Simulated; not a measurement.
InP with Se replacing P — gradients around a point defect

Defect: Se replacing P, cell charge +1, 54 atoms; a supercell of InP (zinc blende type, F-43m) built from a COD entry, with the ions relaxed around the defect (PBE).

Space group F-43m (No. 216); a = 17.5830 Å.

```
site  Wyckoff  site symmetry       x       y       z
 In1      16e            .3m  0.4115  0.0885  0.4115
 In3      24g           2.mm  0.7500  0.0838  0.7500
 In5      48h            ..m  0.7511  0.9169  0.5831
In14       4d           -43m  0.7500  0.7500  0.7500
In18      16e            .3m  0.0832  0.5832  0.9168
  Se       4a           -43m  0.5000  0.0000  0.5000
 P29      48h            ..m  0.6672  0.9988  0.6672
 P32      16e            .3m  0.8332  0.8332  0.6668
 P36      16e            .3m  0.1665  0.6665  0.8335
 P42      24f           2.mm  0.0000  0.6663  0.0000
```

One atom of each set is listed; the run and its k-mesh use a cell of 54 atoms with edges of 12.43, 12.43, 12.43 Å.

All values are calculated (DFT, PBE, plane waves and PAW, scalar-relativistic, 420 eV cutoff, Γ-centred 2×2×2 k-points, Fermi–Dirac smearing 0.01 eV, cell charge +1), not measured.

Conventions: |V_zz| ≥ |V_yy| ≥ |V_xx|, η = (V_xx − V_yy)/V_zz, C_Q = eQV_zz/h.

Moments used: Q(115In) = 772.0 mb. A dash for C_Q marks nuclei without such a moment.

Problem. List the sites by distance from the defect with their parameters.

Solution. The run is not spin-polarised.

```csv
site,atoms alike,distance (Å),to the next image (Å),V_zz (10²¹ V/m²),η,C_Q (MHz)
Se,1,0.00,12.43,0.00,–,–
In1,4,2.70,10.35,16.20,0.00,302
P29,12,4.16,8.27,0.80,0.27,–
In5,12,4.87,8.66,-1.15,0.77,-21.5
P42,6,5.87,9.26,0.14,0.94,–
In3,6,6.39,6.39,0.96,0.61,17.9
P32,4,7.18,7.18,-0.080,0.00,–
P36,4,7.18,7.18,-0.14,0.00,–
In14,1,7.61,7.61,0.00,–,0
In18,4,7.61,7.61,0.19,0.00,3.49
```

In the pure host every site is cubic and has no gradient, so all of these come from the defect and its images.

The impurity has 4 In at 2.70 Å.

The defect repeats with the cell of 54 atoms, so it feels its images. In3, P32, P36, In14 and In18 lie about as near to a second image as to the first, so V_zz and η there (zeros too) aren't those beside a lone defect. The relaxation keeps the site symmetry -43m of the start, so the impurity can't leave its site; a start off the site could end lower. A uniform background compensates the cell's charge. Without spin–orbit coupling (the program notes it for In) the gradients can shift by some per cent, and by up to a factor of two as the program warns. With a gap of 0.7 eV on this mesh, small gradients can still move by 0.1 × 10²¹ V/m² or more as the k-mesh gets denser. Where η is near 1 the sign of V_zz means little.

Time and hardware: a run of the calculation behind this (54 atoms in its input) took 70 s on 4 threads of AMD EPYC 9R14 (Zen 4), with a peak memory of 6.5 GiB. The command was `dft run input.yaml --threads 4 --pin off --max-ram 8192MiB --backend cpu --events-out ev --progress --plain --runs-dir out`. The machine was shared with other jobs. The program was a development build.
